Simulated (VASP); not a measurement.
# BW2: single point with PBE

BW2:

```xyz
108
Lattice="-8.3520 8.3520 7.1160 8.3520 -8.3520 7.1160 5.5680 5.5680 -4.7440" Properties=species:S:1:pos:R:3 pbc="T T T"
W     0.9525    1.8665    2.3819
W     3.6870    4.6531    0.0134
W     3.7100   -0.9247    4.7549
W     6.5189    1.8427    2.3884
W     6.4880   -3.7310    7.1015
W     9.3121   -0.9409    4.7352
W    -1.8653    4.6182    4.7442
W     0.9338    7.4487    2.4022
W     0.8608    1.7852    7.1108
W     3.7134    4.6323    4.7505
W     3.7896   -0.9755    9.4767
W     6.5714    1.8613    7.1359
W    -4.6413    7.3604    7.1210
W    -1.8386   10.1571    4.7235
W    -1.8441    4.5976    9.4850
W     0.9450    7.4110    7.1008
W     0.9599    1.8686   11.8696
W     3.7016    4.6478    9.4730
W     1.8683   -0.9743    2.3994
W     4.6253    1.8044   -0.0094
W     4.6275   -3.7179    4.7145
W     7.3767   -0.9361    2.3580
W     7.4170   -6.4873    7.0665
W    10.2015   -3.6894    4.7351
W    -0.9664    1.8645    4.7516
W     1.8688    4.6155    2.3275
W     1.8386   -0.9555    7.1393
W     4.6317    1.7930    4.7081
W     4.6524   -3.7057    9.4688
W     7.4099   -0.9287    7.1300
W    -3.6998    4.6336    7.1132
W    -0.9499    7.4416    4.6765
W    -0.9463    1.8429    9.4452
W     1.8519    4.6064    7.1419
W     1.8381   -0.9220   11.8966
W     4.6374    1.8156    9.4426
W     1.8945    0.9388   -0.0207
W     4.6302    3.7204   -2.3464
W     4.6269   -1.8415    2.3506
W     7.4240    0.9111    0.0200
W     7.4556   -4.6716    4.6700
W    10.2124   -1.7655    2.3420
W    -0.9796    3.7438    2.3468
W     1.8267    6.4997    0.0160
W     1.8297    0.9504    4.7387
W     4.6006    3.7165    2.3435
W     4.6261   -1.8756    7.0832
W     7.4536    0.9405    4.7424
W    -3.7108    6.4975    4.7371
W    -0.9293    9.3026    2.3372
W    -0.9171    3.7084    7.0843
W     1.8149    6.4984    4.7928
W     1.8066    0.9469    9.4239
W     4.6259    3.7531    7.1089
W     0.9232    3.7330    0.0210
W     3.7460    6.5693   -2.3657
W     3.7083    0.9383    2.3698
W     6.5134    3.7252    0.0052
W     6.4600   -1.8170    4.7268
W     9.2589    0.9612    2.4115
W    -1.8271    6.5149    2.3440
W     1.0283    9.3205   -0.0342
W     0.9187    3.7287    4.6974
W     3.7312    6.4963    2.4088
W     3.7550    0.8608    7.1173
W     6.4616    3.7594    4.7490
W    -4.6094    9.2622    4.7989
W    -1.7813   12.0462    2.3832
W    -1.8621    6.5094    7.0780
W     0.9981    9.2650    4.7351
W     0.9571    3.7067    9.4808
W     3.7092    6.5061    7.0809
B    -0.0131   -0.0062    3.5480
B     2.7857    2.7752    1.2086
B     2.7743   -2.7881    5.9101
B     5.5522   -0.0379    3.5736
B     5.5337   -5.5904    8.3128
B     8.3641   -2.7960    5.8694
B    -2.7714    2.7918    5.8876
B     0.0231    5.5470    3.5242
B     0.0029   -0.0054    8.3081
B     2.7358    2.8384    5.9119
B     2.7378   -2.7654   10.6634
B     5.5777   -0.0102    8.3002
B    -5.5606    5.5456    8.3224
B    -2.7981    8.3259    5.9323
B    -2.7707    2.7771   10.6481
B     0.0186    5.5152    8.2711
B     0.0012   -0.0408   13.0468
B     2.7824    2.8110   10.6466
B    -0.0188    0.0100    1.1123
B     2.8770    2.7630   -1.2079
B     2.8098   -2.7852    3.5046
B     5.5868    0.0257    1.1725
B     5.5596   -5.5534    5.9027
B     8.3652   -2.7780    3.5378
B    -2.8258    2.7772    3.5317
B     0.0300    5.5723    1.2095
B     0.0040    0.0079    5.9065
B     2.8040    2.8375    3.5487
B     2.7662   -2.7887    8.2876
B     5.5470    0.0042    5.9213
B    -5.5248    5.5680    5.9397
B    -2.7554    8.3430    3.6011
B    -2.8030    2.7598    8.2910
B    -0.0034    5.5260    5.9289
B    -0.0500    0.0418   10.6716
B     2.7647    2.7567    8.2905
```

The cell isn't the ideal one: supercell [3, 3, 2], atoms moved at random, drawn with an rms of 0.05 Å.

* Program: VASP 6.6.1
* Task: single point
* Functional: PBE
* Potentials or basis: VASP PAW PBE potentials, release 64 (W_sv, B)
* Cutoff: 450 eV
* k mesh: 2 × 2 × 3
* Occupations: gaussian, width 0.05 eV
* Spin: no spin polarisation
* Cell repeated: 3 × 3 × 2
* Further INCAR settings: LREAL = Auto; ALGO = Fast; EDIFF = 1e-05

```yaml
Pressure: 6.0 GPa
Largest_force: 1.896 eV/Å
Band_gap_on_the_k_mesh: none (metal or under the smearing width)
```

Forces in eV/Å, atoms in the order of the input:
```
W   -0.123 -0.590 -0.432
W    0.768 -0.484 -0.452
W    0.030 -0.505 -0.459
W   -0.244 -0.114 -0.145
W    0.810 -0.066 -0.436
W   -0.458 -0.280  0.138
W    0.749  0.259 -0.481
W    0.513 -0.775 -0.731
W    1.477  0.744 -0.349
W    0.208 -0.129 -0.401
W   -1.080  0.663  0.222
W   -0.983 -0.255 -0.742
W    0.410  0.456  0.000
W    0.141  0.401  0.500
W    0.343  0.401 -0.548
W   -0.228 -0.134  0.166
W    0.350 -0.710 -0.329
W    0.480 -0.419  0.249
W   -0.735  0.553 -0.591
W    0.395  0.648  0.558
W   -0.193 -0.250  0.528
W    0.411 -0.431 -0.024
W   -0.286 -0.431  0.484
W    0.167 -0.578  0.012
W    0.139 -0.490 -0.226
W   -0.467  0.262  0.855
W   -0.213 -0.113 -0.463
W   -0.315  0.865  0.806
W   -0.446 -0.102  0.037
W    0.384 -0.289 -0.683
W   -0.256 -0.449  0.135
W    0.338 -0.831  1.247
W   -0.045  0.051  0.699
W   -0.401 -0.014 -0.522
W   -0.018 -0.341 -0.912
W   -0.293  0.183  0.873
W   -0.968  0.274  0.605
W    0.182  0.296 -0.769
W    0.162  0.040  0.318
W   -0.221  0.621 -0.673
W   -0.849  0.975  1.128
W   -0.516 -1.261  0.294
W    0.457 -0.186  0.150
W   -0.219  0.550 -0.227
W    0.068  0.198  0.023
W    0.405  0.198  0.384
W   -0.093  0.437  0.351
W   -0.851  0.029  0.195
W   -0.309  0.238 -0.088
W   -0.001  0.000  0.490
W   -0.622  0.353  0.441
W    0.204 -0.081 -1.039
W    0.764 -0.270  1.477
W   -0.094 -0.838  0.155
W    0.431 -0.074 -0.850
W    0.001 -0.871 -0.406
W    0.289  0.019 -0.018
W   -0.120 -0.174 -0.113
W    1.167 -0.417  0.285
W    0.493 -0.256 -1.012
W    0.042 -0.067  0.243
W   -1.615 -0.290  0.427
W    0.412  0.099  0.551
W   -0.340  0.092 -0.784
W   -0.418  1.473 -0.354
W    0.592 -0.465  0.180
W   -0.035  0.523 -1.822
W   -0.974  0.452  0.102
W    0.837  0.080  0.332
W   -0.857  0.430  0.087
W   -0.103  0.447  0.050
W    0.355  0.215  0.345
B    0.103  0.101  0.133
B   -0.049 -0.063 -0.340
B    0.046 -0.052  0.040
B    0.130  0.446 -0.230
B    0.462  0.535 -0.139
B   -0.394  0.100  0.192
B   -0.163 -0.275  0.461
B   -0.212  0.317 -0.070
B   -0.341 -0.340 -0.065
B    0.381 -0.873  0.136
B    0.560  0.040 -0.080
B    0.147  0.013 -0.162
B    0.110 -0.127  0.145
B    0.272  0.101  0.075
B    0.007 -0.020  0.210
B   -0.276  0.624  0.190
B    0.036  0.521  0.187
B    0.309 -0.407  0.181
B    0.341 -0.056  0.276
B   -1.101  0.437  0.149
B   -0.273 -0.296  0.242
B   -0.331 -0.347  0.059
B    0.129  0.221 -0.135
B   -0.123  0.101 -0.006
B    0.615  0.055  0.020
B   -0.388  0.137 -0.018
B   -0.224 -0.323 -0.100
B   -0.235 -0.649  0.117
B    0.108  0.245  0.325
B    0.593  0.013  0.064
B   -0.090 -0.130 -0.266
B   -0.433  0.095 -0.531
B    0.398  0.097 -0.016
B   -0.060  0.470  0.047
B    0.652 -0.229  0.073
B    0.312  0.023 -0.199
```

Stress tensor (GPa, compression positive):
```
 5.09 -0.10  0.22
-0.10  5.13 -0.09
 0.22 -0.09  7.86
```

Levels at points of the mesh, in eV from the Fermi level:
| k point | band 555 | band 556 | band 557 | band 558 | band 559 | band 560 |
| --- | --- | --- | --- | --- | --- | --- |
| (0.00, 0.00, 0.00) | -0.23 | -0.23 | -0.18 | -0.09 | -0.07 | -0.01 |
| (0.50, 0.00, 0.00) | -0.17 | -0.16 | 0.09 | 0.11 | 0.14 | 0.15 |
| (0.00, 0.50, 0.00) | -0.18 | -0.16 | 0.09 | 0.10 | 0.14 | 0.15 |
| (0.50, 0.50, 0.00) | -0.05 | -0.04 | -0.03 | 0.00 | 0.00 | 0.03 |

Run time: 5.9 min on 1 × NVIDIA H100 80GB with 1 thread of AMD EPYC 7R13 Processor (Zen 3) (shared host), peak memory 4.7 GiB.

Caveat: forces of over 1 eV/Å show positions far from the minimum, so gaps and moduli don't describe the material at rest. The run has no spin-orbit coupling, so splittings on W are missing.
